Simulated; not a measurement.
FeBr2 (P-3m1)

All numbers are calculated (PBEsol+U, U_eff = 4.0 eV (Dudarev form) on Fe d, fully localised double counting, collinear spin, scalar-relativistic, 420 eV, PAW set soft_2 (made for PBE), 6×6×3 mesh, Gaussian smearing of 0.05 eV) with a plane-wave PAW code.

```
CELL_PARAMETERS angstrom
3.77200 0.00000 0.00000
-1.88600 3.26665 0.00000
0.00000 0.00000 6.22300
ATOMIC_POSITIONS crystal
Fe 0.00000 0.00000 0.00000
Br 0.33333 0.66667 0.25000
Br 0.66667 0.33333 0.75000
```

The structure is that of a cell as deposited in COD, unrelaxed.

Cell and atoms stay fixed. Atoms count from 1 in the text and from 0 in parts of the program's output.

Two runs on this cell converged from different starts. The ends of their outputs, energies left out (λ are the eigenvalues of a shell's occupation matrix):

Run A:

```
Magnetization: 4.0000 μB (17.0000 up, 13.0000 down)
Absolute magnetization: 4.0046 μB (∫|ρ↑−ρ↓|, with the PAW one-centre terms)
Per-site moments (μB) at R_I (Å): [(3.63488, 1.10401), (0.08436, 1.10401), (0.08436, 1.10401)]
Fermi energy:    5.692435 eV
--- Forces (eV/Å), atoms counted from 1 ---
  atom   1  Fe     0.00000000     0.00000000     0.00000000
  atom   2  Br     0.00000000     0.02212316    -0.54631605
  atom   3  Br     0.00000000    -0.02212316     0.54631605
--- Stress (GPa, compression-positive) ---
       -2.197285       0.000000       0.000000
        0.000000      -1.356192       0.166600
        0.000000       0.166601      -2.482500
  P = ⅓ Tr σ = -2.0120 GPa (-20.120 kbar)
--- Löwdin populations: 3 sites ---
  site symbol       q [e]    m [muB]
     0     Fe     14.9445     3.7078
     1     Br      7.4366     0.1391
     2     Br      7.4366     0.1391
--- Occupation matrices: 1 shell (run DFT+U table (all-electron-ortho-atomic); ε = 2.95e-3) ---
  Fe0 d_3D up     Tr n = 4.9917  λ = 0.998 0.998 0.998 0.999 0.999
  Fe0 d_3D dn     Tr n = 1.2980  λ = 0.023 0.024 0.119 0.143 0.988
```

Run B:

```
Magnetization: 4.0000 μB (17.0000 up, 13.0000 down)
Absolute magnetization: 4.0116 μB (∫|ρ↑−ρ↓|, with the PAW one-centre terms)
Per-site moments (μB) at R_I (Å): [(3.60000, 1.10401), (0.11114, 1.10401), (0.11114, 1.10401)]
Entropy (-TS):   -0.008962 eV (-2.987 meV/atom)
Fermi energy:    5.392934 eV
--- Forces (eV/Å), atoms counted from 1 ---
  atom   1  Fe     0.00000000     0.00000000     0.00000000
  atom   2  Br     0.00000000     0.00000000    -0.63890767
  atom   3  Br     0.00000000     0.00000000     0.63890767
--- Stress (GPa, compression-positive) ---
       -2.632045       0.000000       0.000000
        0.000000      -2.632045       0.000000
        0.000000       0.000000      -3.149609
  P = ⅓ Tr σ = -2.8046 GPa (-28.046 kbar)
--- Löwdin populations: 3 sites ---
  site symbol       q [e]    m [muB]
     0     Fe     14.9922     3.6488
     1     Br      7.4111     0.1749
     2     Br      7.4111     0.1749
--- Occupation matrices: 1 shell (run DFT+U table (all-electron-ortho-atomic); ε = 1.14e-2) ---
  Fe0 d_3D up     Tr n = 4.9920  λ = 0.998 0.998 0.999 0.999 0.999
  Fe0 d_3D dn     Tr n = 1.3505  λ = 0.027 0.103 0.103 0.558 0.558
```

Question: Which run lies higher in energy, by how much, and why?

Answer: Run B, by 249.5 meV/atom. Run B has no gap on the mesh (a metal), yet a whole-number cell moment of 4 μB, as a half-metal would have; run A has 6 d electrons in filled orbitals, 4 of them unpaired, the high-spin filling, a gap of 2.22 eV and a whole-number cell moment of 4 μB, as a collinear insulator must have. Run B kept 12 symmetry operations, run A 4. Run B spreads its shell electrons over partly filled bands where run A fills whole orbitals. With J = 0 the Hubbard energy is (U/2) Σ λ(1 − λ), a penalty on fractional natural occupations. The sums Σ λ(1 − λ) over the cell's shells are 0.29 for run A and 0.71 for run B, which at U/2 = 2.00 eV give 0.59 and 1.43 eV per cell. Of the difference of 0.75 eV per cell, the Hubbard term gives 0.84 eV and all other terms -0.09 eV, so the Hubbard term alone decides the order: the other terms favour run B. The other terms are taken on each state's own density, so they aren't the result of a run without U.

With one Fe ion in the cell, Fe moments can't oppose each other.

In the lower state the fixed cell carries a pressure of -2.0 GPa and forces up to 0.55 eV/Å; relaxing would change energies and could change the order of close states.

Run B started from atoms, symmetry kept, no search, moments Fe1 4.00 μB. Run A started from: random orbitals: single harmonics, high spin, moments Fe1 4.00 μB, occupations held until the density converged. At this level the cell was started in 11 ways. Run A holds the lowest state found for this cell, which doesn't make it the ground state. For metallic states the mesh is coarse, so energy differences carry some meV/atom. U wasn't fitted or computed for this material, so the results show what this U gives and needn't match the real solid. A gap on the mesh alone may shrink between mesh points.

Run times: 11 timed runs behind this (inputs of 3 atoms) needed 2.1 to 37 s of wall time each (median 17 s), on 2 threads of Intel Xeon 6975P-C (Granite Rapids). Launch command: `dft run input.yaml --threads 2 --pin off --max-ram 3072MiB --backend cpu --events-out ev --progress --plain --runs-dir out`. The hosts were shared, and the program was a development build.
